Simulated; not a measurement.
Equation of state of RbH

```
CELL_PARAMETERS angstrom
0.00000 3.01850 3.01850
3.01850 0.00000 3.01850
3.01850 3.01850 0.00000
ATOMIC_POSITIONS crystal
Rb 0.00000 0.00000 0.00000
H 0.50000 0.50000 0.50000
```

The cell is COD entry 9008709, as deposited and not checked against the literature; nothing was relaxed.

Levels of theory: DFT, PBEsol, all-electron LAPW, scalar-relativistic; DFT, PBEsol, PAW with the program's default frozen-core files, scalar-relativistic.

For LAPW: a Γ-centred 9×9×9 k mesh, Fermi–Dirac smearing of 0.01 eV, basis error target 1 meV/atom, no spin polarisation. PAW takes a cutoff of 420 eV at this cell (files made with PBE, cores remade for this functional). The runs share mesh, smearing and spin set-up. Plane-wave (PAW) pressures include the program's estimate of the Pulay term.

The cell above is scaled evenly, with fractional coordinates and shape held.

| V/V(cell) | V (Å³/atom) | P, LAPW (GPa) | P, PAW (GPa) | gap on the k mesh, LAPW (eV) |
| --- | --- | --- | --- | --- |
| 0.9400 | 25.852 | ? | ? | ? |
| 0.9800 | 26.953 | -0.41 | -0.41 | 2.91 |
| 1.0000 | 27.503 | -0.62 | -0.62 | 2.92 |
| 1.0100 | 27.778 | -0.72 | -0.71 | 2.92 |
| 1.0400 | 28.603 | -0.98 | -0.98 | 2.92 |

Question: Fill in the row V/V(cell) = 0.9400.

Answer: P, LAPW (GPa) = 0.08, P, PAW (GPa) = 0.08, gap on the k mesh, LAPW (eV) = 2.90.

Question: What do Birch–Murnaghan fits to the pressures give?

Answer: LAPW: V0 = 26.02 Å³/atom, B0 = 12 GPa, B0′ = 3.9; PAW: V0 = 26.02 Å³/atom, B0 = 12 GPa, B0′ = 3.9.

PAW's V0 lies 0.02 % from the all-electron value and its B0 -0.1 %. Symmetry fixes shape and coordinates here, so this is the relaxed modulus.

Cost: 10 timed runs behind this (inputs of 2 atoms) needed 2 to 9.7 s of wall time each (median 3.2 s), on one thread of Arm Neoverse V1. Launch command: `dft run input.yaml --threads 1 --pin off --max-ram 3072MiB --backend cpu --events-out ev --progress --plain --runs-dir out`. The hosts were shared, and the program was a development build.
